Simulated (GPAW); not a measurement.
**ZrPbO3 in GPAW: the effect of strain tetragonal**

The system is ZrPbO3.

```
Pb Zr O
1.0
     4.04058    0.00000    0.00000
     0.00000    4.04058    0.00000
     0.00000    0.00000    4.56698
Pb Zr O
1 1 3
Direct
  0.50000 0.50000 0.50000
  0.00000 0.00000 0.00000
  0.00000 0.50000 0.00000
  0.00000 0.00000 0.50000
  0.50000 0.00000 0.00000
```

The cell comes from a database or a generator and needn't be the stable form of this composition.

Alike in all runs:

* Program: GPAW 26.7.0
* Task: band structure
* Functional: PBEsol
* Potentials or basis: PAW data sets generated in the run's folder for this functional
* Cutoff: 800 eV
* Basis: pw
* k mesh: 6 × 6 × 6
* Occupations: fermi-dirac, width 0.05 eV
* Spin: no spin polarisation
* Maxiter: 150
* Band path: GXMGZRAZ,XR,MA
* Band points: 100

**Question.** One run gave: gap on the mesh 1.53 eV; pressure -4.9 GPa. Which strain tetragonal did it use?
A. -0.04
B. -0.02
C. 0.04
D. -0.01
E. 0

**Answer.** C.

| strain tetragonal | gap on the mesh (eV) | pressure (GPa) |
| --- | --- | --- |
| -0.04 | 1.72 | -4.9 |
| -0.02 | 1.96 | -7.5 |
| -0.01 | 2.07 | -8.1 |
| 0 | 2.18 | -8.3 |
| 0.01 | 2.03 | -8.1 |
| 0.02 | 1.88 | -7.5 |
| 0.04 | 1.53 | -4.9 |

Caveats: the density grid can change from cell to cell, which puts small steps into energies and stress; the pressure doesn't fall as the volume grows, so the stress is unreliable here; spin-orbit coupling is left out, which as a rule narrows the gap of such compounds by several tenths of an eV.

Cost: 7 timed runs behind this (PBEsol band structure; inputs of 5 atoms) took 3.8 to 4.8 min of wall time each (median 4.6 min), on one thread of Arm Neoverse V2. The hosts were shared, so the times are rough.
